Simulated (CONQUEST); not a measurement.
The system is Rh.

```
Rh
1.0
     2.73098    0.00000    0.00000
     0.00000    4.42849    0.00000
     0.00000    0.00000    4.73019
Rh
4
Direct
  0.00000 0.25000 0.66667
  0.50000 0.25000 0.16667
  0.00000 0.75000 0.33333
  0.50000 0.75000 0.83333
```

This isn't the form of Rh at room conditions, which is fcc.

| Item | Value |
| --- | --- |
| Program | CONQUEST 1.3 |
| Task | single point |
| Functional | PBEsol |
| Potentials or basis | PseudoDojo NC PBEsol, DZP, grid cutoff 120 Ha |
| k mesh | 10 × 6 × 6 |
| Occupations | fermi-dirac, width 0.05 eV |
| Spin | no spin polarisation |

On this cell: pressure -10.2 GPa; largest force 0.013 eV/Å; band gap on the k mesh none (metal or under the smearing width).

The same run follows on a disturbed copy (atoms moved at random, drawn with an rms of 0.05 Å):

```
Rh
1.0
     2.73098    0.00000    0.00000
     0.00000    4.42849    0.00000
     0.00000    0.00000    4.73019
Rh
4
Direct
  0.48293 0.24212 0.16344
  0.98293 0.24212 0.66344
  0.01749 0.76055 0.33256
  0.51749 0.76055 0.83256
```

What changes?

The energy (extrapolated to zero smearing) moves by +27.2 meV/atom; pressure -8.7 GPa; largest force 0.969 eV/Å; band gap on the k mesh none (metal or under the smearing width).

Forces in eV/Å, atoms in the order of the input:
```
Rh   0.390  0.876  0.051
Rh   0.390  0.876  0.051
Rh  -0.391 -0.886 -0.043
Rh  -0.391 -0.886 -0.043
```

Stress tensor (GPa, compression positive):
```
-9.31  1.16 -1.17
 1.16 -8.24 -0.07
-1.17 -0.07 -8.68
```

Caveats: the box holds several primitive cells, so bands are folded and the points are those of the box's own zone; the basis of atomic orbitals isn't converged, which shifts pressures, moduli and gaps.

Cost: of two timed runs behind this (PBEsol single point), the shorter took 2.5 min of wall time and the longer 3 min, on one thread of Intel Xeon Platinum 8488C (Sapphire Rapids). Launch command: `OMP_NUM_THREADS=1 Conquest`. The hosts were shared with other jobs, which can slow a run.
